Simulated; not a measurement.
YPd3: the change of pressure and energy less free atoms with volume scale

Results calculated with an electronic-structure code, not measured. Periodic Kohn-Sham DFT of a crystal at fixed atoms, scaled to volume_scale times the given cell; pressure positive in compression, energy less spherical unpolarised free atoms, largest_vzz the field gradient of largest size among the nuclei.

The cell before it is scaled or strained (space group Pm-3m, No. 221):
```
YPd3
1.0
      4.0680     0.0000     0.0000
      0.0000     4.0680     0.0000
      0.0000     0.0000     4.0680
Y Pd
1 3
Direct
  0.00000 0.00000 0.00000
  0.00000 0.50000 0.50000
  0.50000 0.00000 0.50000
  0.50000 0.50000 0.00000
```

Settings of every row: method all-electron LAPW; functional LDA; relativity scalar; k mesh 8x8x8; filling fermi-dirac; smearing width 0.05 eV; basis error target 1 meV/atom; nucleus gaussian.

Atom start moment: 0 on all atoms.

| row | volume scale | V (Å³/atom) | pressure (GPa) | energy less free atoms (eV/atom) |
| --- | --- | --- | --- | --- |
| 1 | 0.94 | 15.82 | 3.9 | -5.974 |
| 2 | 0.96 | 16.157 | 0.284 | -5.9783 |
| 3 | 0.98 | 16.493 | -2.916 | -5.9755 |
| 4 | 0.99 | 16.662 | -4.377 | -5.9716 |
| 5 | 1 | 16.83 | -5.752 | -5.9663 |
| 6 | 1.01 | 16.998 | -7.046 | -5.9596 |
| 7 | 1.02 | 17.167 | -8.263 | -5.9515 |
| 8 | 1.04 | 17.503 | -10.486 | -5.9318 |
| 9 | 1.06 | 17.84 | ? | ? |

Question: what pressure and energy less free atoms should row 9 give?

Worked fit of pressure. Take u = (V_r/V)^(2/3) − 1 with V_r = 16.746 Å³ an atom, which is twice the finite (Eulerian) strain; such expansions in the strain, on which the Birch-Murnaghan equation of state is built, carry the rest volume and the bulk modulus. The shown rows have u = 0.03865, 0.02416, 0.0102, 0.00336, -0.00333, -0.00991, -0.01642, -0.02905. Least squares give pressure = −5.0761 + 205.094 × u + 672.72 × u² + 774 × u³ GPa; a parabola predicts inner rows, each left out in turn, worse (root mean square 0.0081 against 0.0035 GPa). The rows lie off it by 0.000, 0.001, -0.003, 0.002, 0.000, -0.003, 0.003, -0.001. The pressure vanishes at u = 0.0230, or V = 16.19 Å³ an atom, and there the bulk modulus at fixed shape and fractions is B = −V dP/dV = (2/3)(1 + u) dP/du = 162 GPa. The withheld row has u = -0.04131, so the fit gives −5.0761 + 205.094 × (-0.04131) + 672.72 × (-0.04131)² + 774 × (-0.04131)³ = -12.455 GPa.

The calculation gave -12.449 GPa. The fit lies 0.006 GPa (0.037 % of the column's range) below it; its largest miss of a shown row is 0.003 GPa. This row lies beyond the range of the fit.

Worked fit of energy less free atoms. Take u = (V_r/V)^(2/3) − 1 with V_r = 16.746 Å³ an atom, which is twice the finite (Eulerian) strain; such expansions in the strain, on which the Birch-Murnaghan equation of state is built, carry the rest volume and the bulk modulus. The shown rows have u = 0.03865, 0.02416, 0.0102, 0.00336, -0.00333, -0.00991, -0.01642, -0.02905. Least squares give energy less free atoms = −5.96914 − 0.7958 × u + 17.063 × u² + 7.1 × u³ eV/atom; a parabola predicts inner rows, each left out in turn, worse (root mean square 7.3e-05 against 2.3e-05 eV/atom). All shown rows lie on it to the printed digit. Its lowest point lies at u = 0.0230, or V = 16.18 Å³ an atom, and the curvature there gives the bulk modulus at fixed shape and fractions, B = (4/9)(1 + u)² E″(u)/V = 162 GPa. The withheld row has u = -0.04131, so the fit gives −5.96914 − 0.7958 × (-0.04131) + 17.063 × (-0.04131)² + 7.1 × (-0.04131)³ = -5.9076 eV/atom.

The calculation gave -5.9076 eV/atom. The fit meets it to the printed digit. This row lies beyond the range of the fit.

Time and hardware: 9 timed runs behind this (inputs of 4 atoms) took 55 to 92 s of wall time each (median 80 s), on one thread of Arm Neoverse V1. Launch command: `dft run input.yaml --threads 1 --pin off --max-ram 4096MiB --backend cpu --events-out ev --progress --plain --runs-dir out`. The hosts were shared with other jobs. The program was a development build.
